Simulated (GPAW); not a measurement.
Runs of GPAW 26.7.0 on RbCl. Symmetry: Pm-3m, No. 221, cubic system. Conventional cell: a = 3.936 Å, b = 3.936 Å, c = 3.936 Å, α = 90.00°, β = 90.00°, γ = 90.00°. Around Rb (site symmetry m-3m) lie 8 Cl at 3.41 Å. Around Cl (site symmetry m-3m) lie 8 Rb at 3.41 Å. Measurements of this composition are mostly on another form, of space group No. 225.

```csv
level,potentials or basis,eigensolver,gap on the mesh (eV),pressure (GPa)
revPBE,"the program's PAW data sets (release 1.2.1) made for this functional, pw",-,5.26,2.4
PBEsol,"PAW data sets generated in the run's folder for this functional, pw",-,4.79,-0.7
LDA,"the program's PAW data sets (release 1.2.1) made for this functional, pw",-,(b),-2.4
RPBE,"the program's PAW data sets (release 1.2.1) made for this functional, pw",-,5.32,2.8
BLYP,"PAW data sets generated in the run's folder for this functional, pw",davidson,(a),2.1
```

Alike in all rows: task band structure; no spin polarisation; cell as given; k mesh 7 × 7 × 7; cutoff (eV) 600; smearing fermi-dirac 0.05 eV.

Q: Estimate the missing entries.

A: (a) 5.02; (b) 4.55.

A k mesh can miss the band edges, and the runs leave out spin-orbit coupling on Rb.

Runs at the PBE level aren't shown here.

Wall time of the runs with 2 atoms in the input: LDA band structure, 79 s; BLYP band structure, 80 s; revPBE band structure, 82 s; RPBE band structure, 83 s; PBEsol band structure, 83 s. They ran on one thread of Arm Neoverse N1. Each time covers all that its run computed. The hosts were shared with other jobs.
